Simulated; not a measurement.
Level of theory: DFT PBE, scalar-relativistic, plane waves, PAW.

Levels along Γ–Y–C0 | Σ0–Γ–Z–A0 | E0–T–Y | Γ–S–R–Z–T, in eV from the Fermi level, sorted by energy at each point. Points in fractions of the primitive reciprocal vectors: Γ (0.000 0.000 0.000), Y (-0.500 0.500 0.000), C0 (-0.286 0.714 0.000), Σ0 (0.286 0.286 0.000), Z (0.000 0.000 0.500), A0 (0.286 0.286 0.500), E0 (-0.286 0.714 0.500), T (-0.500 0.500 0.500), S (0.000 0.500 0.000), R (0.000 0.500 0.500).
```tsv
point	k (1/Å, with 2π)	band 14	band 15	band 16	band 17	band 18	band 19	band 20
Γ	0.000	-2.44	-0.77	0.45	0.47	1.11	1.45	2.00
-	0.090	-2.43	-0.83	0.48	0.50	1.02	1.56	2.06
-	0.180	-2.38	-0.97	0.55	0.56	0.86	1.75	1.80
-	0.270	-2.31	-1.12	0.67	0.67	0.71	1.47	1.96
-	0.361	-2.26	-1.25	0.59	0.80	0.82	1.27	2.14
-	0.451	-2.19	-1.44	0.50	0.93	0.98	1.25	2.29
-	0.541	-2.14	-1.66	0.45	1.03	1.11	1.34	2.11
Y	0.631	-2.12	-1.79	0.43	1.07	1.17	1.40	2.05
-	0.733	-1.87	-1.77	0.48	0.91	1.16	1.37	1.78
-	0.835	-1.73	-1.61	0.54	0.61	1.17	1.20	1.30
-	0.937	-1.73	-1.37	0.11	0.72	0.80	1.11	1.24
-	1.039	-1.89	-1.14	-0.29	0.45	0.92	0.97	1.40
-	1.141	-2.26	-0.92	-0.63	0.43	0.80	1.06	1.66
-	1.243	-2.61	-0.89	-0.70	0.35	0.99	1.00	2.01
C0	1.345	-2.46	-1.07	-0.45	0.20	0.77	1.40	2.36
Σ0	1.345	-2.46	-1.07	-0.45	0.20	0.77	1.40	2.36
-	1.481	-2.26	-1.16	-0.08	-0.01	0.37	1.89	2.60
-	1.617	-2.10	-1.09	-0.23	-0.02	0.35	1.99	2.28
-	1.753	-2.01	-0.86	-0.49	-0.32	0.83	1.58	2.03
-	1.889	-2.00	-0.60	-0.48	-0.43	0.76	1.36	2.29
-	2.025	-2.08	-0.30	-0.29	0.02	0.05	1.81	2.74
-	2.161	-2.27	-0.55	0.11	0.20	0.67	2.00	2.15
Γ	2.297	-2.44	-0.77	0.45	0.47	1.11	1.45	2.00
-	2.416	-1.99	-0.85	0.09	0.43	1.16	1.74	1.93
-	2.535	-1.56	-1.09	-0.53	0.38	1.30	1.86	2.10
-	2.654	-1.50	-1.33	-1.12	0.47	1.52	1.92	2.35
-	2.773	-2.00	-1.64	-1.35	0.86	1.79	2.13	2.55
-	2.892	-2.37	-2.06	-1.53	1.47	2.11	2.50	2.69
-	3.011	-2.37	-2.23	-1.76	2.19	2.41	2.73	2.96
Z	3.130	-2.59	-2.00	-2.00	2.64	2.64	2.85	2.85
-	3.266	-2.64	-2.00	-2.00	2.63	2.63	2.89	2.89
-	3.402	-2.77	-1.95	-1.95	2.60	2.60	2.94	2.94
-	3.538	-2.94	-1.80	-1.80	2.51	2.51	2.89	2.89
-	3.674	-3.08	-1.58	-1.58	2.40	2.40	2.83	2.83
-	3.810	-3.10	-1.38	-1.38	2.54	2.54	2.70	2.70
-	3.946	-3.02	-1.30	-1.30	2.33	2.33	3.07	3.07
A0	4.082	-2.88	-1.29	-1.29	1.74	1.74	3.23	3.23
E0	4.082	-2.88	-1.29	-1.29	1.74	1.74	3.23	3.23
-	4.184	-2.77	-1.26	-1.26	1.24	1.24	3.15	3.15
-	4.286	-2.66	-1.15	-1.15	0.74	0.74	3.06	3.06
-	4.388	-2.56	-0.92	-0.92	0.24	0.24	2.94	2.94
-	4.490	-2.44	-0.59	-0.59	-0.22	-0.22	2.73	2.73
-	4.592	-2.27	-0.67	-0.67	-0.15	-0.15	2.30	2.30
-	4.694	-2.07	-1.04	-1.04	0.31	0.31	1.77	1.77
T	4.796	-1.95	-1.22	-1.22	0.61	0.61	1.45	1.45
-	4.915	-1.82	-1.55	-0.85	0.25	1.04	1.18	1.77
-	5.034	-1.82	-1.60	-0.44	0.02	0.96	1.52	1.82
-	5.153	-1.98	-1.27	-0.04	-0.01	0.78	1.17	1.99
-	5.272	-2.01	-0.84	0.11	0.28	0.57	0.72	2.37
-	5.391	-2.06	-0.44	-0.34	0.45	0.82	0.92	2.51
-	5.510	-2.10	-1.26	0.16	0.89	0.99	1.26	2.28
Y	5.628	-2.12	-1.79	0.43	1.07	1.17	1.40	2.05
Γ	5.628	-2.44	-0.77	0.45	0.47	1.11	1.45	2.00
-	5.756	-2.30	-0.62	0.17	0.27	0.75	1.89	2.14
-	5.883	-2.17	-0.33	-0.20	0.03	0.24	1.77	2.62
-	6.010	-2.19	-0.49	-0.46	-0.05	0.49	1.26	2.50
-	6.138	-2.22	-0.82	-0.44	0.03	0.66	1.20	2.28
-	6.265	-2.33	-1.09	-0.34	0.34	0.40	1.76	2.23
-	6.392	-2.48	-1.26	-0.40	0.45	0.73	2.09	2.53
S	6.519	-2.56	-1.31	-0.45	0.51	0.96	2.21	2.35
-	6.638	-2.65	-1.32	-0.52	0.62	0.98	2.23	2.53
-	6.757	-2.83	-1.39	-0.69	0.90	1.09	2.33	2.83
-	6.876	-2.96	-1.52	-0.89	1.27	1.32	2.50	2.88
-	6.995	-2.87	-1.64	-1.05	1.64	1.68	2.72	2.97
-	7.114	-2.81	-1.63	-1.17	2.00	2.07	2.95	3.14
-	7.233	-2.94	-1.48	-1.25	2.31	2.36	3.17	3.30
R	7.352	-3.16	-1.34	-1.34	2.45	2.45	3.30	3.30
-	7.479	-3.14	-1.38	-1.38	2.34	2.34	3.22	3.22
-	7.606	-3.08	-1.48	-1.48	2.17	2.17	3.14	3.14
-	7.734	-2.98	-1.65	-1.65	2.14	2.14	3.09	3.09
-	7.861	-2.85	-1.81	-1.81	2.27	2.27	3.04	3.04
-	7.988	-2.72	-1.93	-1.93	2.46	2.46	2.96	2.96
-	8.116	-2.62	-1.99	-1.99	2.60	2.60	2.88	2.88
Z	8.243	-2.59	-2.00	-2.00	2.64	2.64	2.85	2.85
-	8.333	-2.57	-1.97	-1.97	2.50	2.50	2.85	2.85
-	8.423	-2.50	-1.88	-1.88	2.16	2.16	2.85	2.85
-	8.513	-2.39	-1.74	-1.74	1.74	1.74	2.65	2.65
-	8.603	-2.25	-1.57	-1.57	1.32	1.32	2.20	2.20
-	8.694	-2.11	-1.41	-1.41	0.95	0.95	1.81	1.81
-	8.784	-1.99	-1.27	-1.27	0.70	0.70	1.55	1.55
T	8.874	-1.95	-1.22	-1.22	0.61	0.61	1.45	1.45
```

The cell has space group Cmcm, 4 atoms and 32 electrons in the valence of the PAW potentials, and holds 2 elements, among them Zr; it is relaxed at this level.

Cutoff 420 eV, k mesh 14×14×12. No spin polarisation.

Which material gives these bands?

ZrSi, conventional cell a = 3.771 Å, b = 9.958 Å, c = 3.773 Å, α = 90.00°, β = 90.00°, γ = 90.00°. Other compounds weren't ruled out.

It was relaxed from a cell as deposited in COD.

Wall-clock times with 4 atoms in the input, where recorded: PBE single point, 53 s; PBE cell relaxation, 69 s. They ran on one thread of AMD EPYC 9R45 (Zen 5). Launch command: `dft run input.yaml --threads 1 --pin off --max-ram 2560MiB --backend cpu --events-out ev --progress --plain --runs-dir out`. This isn't a like-for-like benchmark. The hosts were shared with other jobs. The program was a development build.
